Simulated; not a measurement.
ScB2 under strain

Level of theory: DFT PBEsol, scalar-relativistic, plane waves, PAW. Run with 420 eV cutoff, 18×18×16 k-mesh, Gaussian smearing of 0.10 eV, no spin polarisation.

The relaxed crystal:

```yaml
crystal:
  lattice:
    - [3.12602, 0.00000, 0.00000]
    - [-1.56301, 2.70721, 0.00000]
    - [0.00000, 0.00000, 3.48369]
  atoms:
    - { symbol: Sc, position: [0.00000, 0.00000, 0.00000] }
    - { symbol: B, position: [0.33333, 0.66667, 0.50000] }
    - { symbol: B, position: [0.66667, 0.33333, 0.50000] }
```

Deformation: all cell vectors scaled alike, the atoms relaxed, all within the symmetry that the strain leaves. Energies are extrapolated to zero smearing. On this cell's mesh the reference holds a stress of up to 0.19 GPa.

| strain (%) | ΔE (meV/atom) | a (Å) | b (Å) | c (Å) |
| --- | --- | --- | --- | --- |
| -4.5 | 127.8 | 2.985 | 2.985 | 3.327 |
| -3.0 | 54.4 | 3.032 | 3.032 | 3.379 |
| -1.5 | 13.0 | 3.079 | 3.079 | 3.431 |
| +0.0 | 0.0 | 3.126 | 3.126 | 3.484 |
| +1.5 | 12.0 | 3.173 | 3.173 | 3.536 |
| +3.0 | 46.1 | 3.220 | 3.220 | 3.588 |
| +4.5 | 99.5 | 3.267 | 3.267 | 3.640 |

**Question.** What stiffness (1/V) d²E/dε² at zero strain does a cubic fit over all points give?

**Answer.** A cubic fit gives (1/V) d²E/dε² = 1832 GPa at zero strain (nine times the bulk modulus at fixed shape).

Cost: 7 runs of about 0.75 core-minutes in all, on Arm Neoverse V1 (shared hosts).